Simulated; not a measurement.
# Relaxation of BaAu₂

Method: DFT PBEsol, scalar-relativistic, plane waves, PAW. Settings: 420 eV cutoff, 12×12×12 k-mesh, Gaussian smearing of 0.10 eV, no spin polarisation.

What was changed: biaxial strain in the a-b plane, c and atoms relaxed: +6.0 %.

Spin–orbit coupling is left out, which can shift energies with elements as heavy as these.

Command:

```bash
dft run input.yaml --threads 1 --pin off --max-ram 2560MiB --backend cpu --events-out ev --progress --plain --runs-dir out
```

Input:

```yaml
crystal:
  lattice:
    - [5.0708084666, 0.0, 0.0]
    - [-2.5354042333, 4.3914489498, 0.0]
    - [0.0, 0.0, 3.9609758076]
  atoms:
    - { symbol: Ba, position: [0.0, 0.0, 0.0] }
    - { symbol: Au, position: [0.3333333333, 0.6666666667, 0.5] }
    - { symbol: Au, position: [0.6666666667, 0.3333333333, 0.5] }
basis:
  ecutwfc: 420
kpoints:
  mp_grid: { grid: [12, 12, 12] }
hamiltonian:
  xc: pbesol
scf:
  occupations: { method: gaussian, width: 0.1 }
output:
  forces: true
  stress: true
  eigenvalues: true
relax:
  adjacent_minimum: "off"
  f_tol: 0.008
  max_steps: 40
  cell: { stress_tol: 0.015, fix: [a, b, gamma] }
```

F is the free energy. Steps run on the plane waves of an earlier cell, but the last one, and at times one on the way, on a freshly chosen basis, so a repeated geometry can differ a little in energy. The held parts of the cell keep their stress, so P needn't end at zero.

Steps:

```csv
step,F − F(1) (eV),largest force component (eV/Å),V (Å³/atom),P (GPa)
1,0.0000,0.000,29.401,-5.12
2,-0.0184,0.000,28.619,-4.55
3,-0.0222,0.000,28.023,-4.05
4,-0.0223,0.000,28.085,-4.11
5,-0.0218,0.000,28.085,-4.11
```

Relaxed structure:

```
CELL_PARAMETERS angstrom
5.07081 0.00000 0.00000
-2.53540 4.39145 0.00000
0.00000 0.00000 3.78363
ATOMIC_POSITIONS crystal
Ba 0.00000 0.00000 0.00000
Au 0.33333 0.66667 0.50000
Au 0.66667 0.33333 0.50000
```

The structure is hexagonal, space group P6/mmm (No. 191). The conventional cell has a = 5.071 Å, b = 5.071 Å, c = 3.784 Å, α = 90.00°, β = 90.00°, γ = 120.00°. Ba (site symmetry 6/mmm) has 12 Au at 3.49 Å and 2 Ba at 3.78 Å as nearest neighbours. Around Au (site symmetry -6m2) lie 3 Au at 2.93 Å.

The run converged. Time: 87 s on 1 thread of Arm Neoverse V2, with other jobs on the host, peak memory 0.54 GiB.